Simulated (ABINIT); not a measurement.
Crystal: ScAs.

```
CELL_PARAMETERS angstrom
0.00000 2.73200 2.73200
2.73200 0.00000 2.73200
2.73200 2.73200 0.00000
ATOMIC_POSITIONS crystal
As 0.50000 0.50000 0.50000
Sc 0.00000 0.00000 0.00000
```

Base run:

| Item | Value |
| --- | --- |
| Program | ABINIT 10.8.3 (patched build) |
| Functional | PBE |
| Potentials or basis | JTH PAW PBE v2.0 |
| Cutoff | 408 eV |
| k mesh | 8 × 8 × 8 |
| Occupations | fermi-dirac, width 0.05 eV |
| Spin | no spin polarisation |

Its results: band gap on the k mesh none (metal or under the smearing width); pressure 0.9 GPa.

Question: The run is repeated on the same cell with these changes: functional from PBE to HCTH407. What comes out?

Answer: Band gap on the k mesh none (metal or under the smearing width); pressure 2.2 GPa.

Caveats: the PAW data sets were made with another functional, which shifts forces and pressure a little (some runs).

Wall times with 2 atoms in the input: PBE band structure, 58 s; HCTH407 band structure, 81 s. They ran on one thread of Arm Neoverse V1. Launch command: `abinit run.abi > log 2>&1`. The times give a sense of scale, and aren't a controlled comparison. The hosts were shared, so the times are rough.
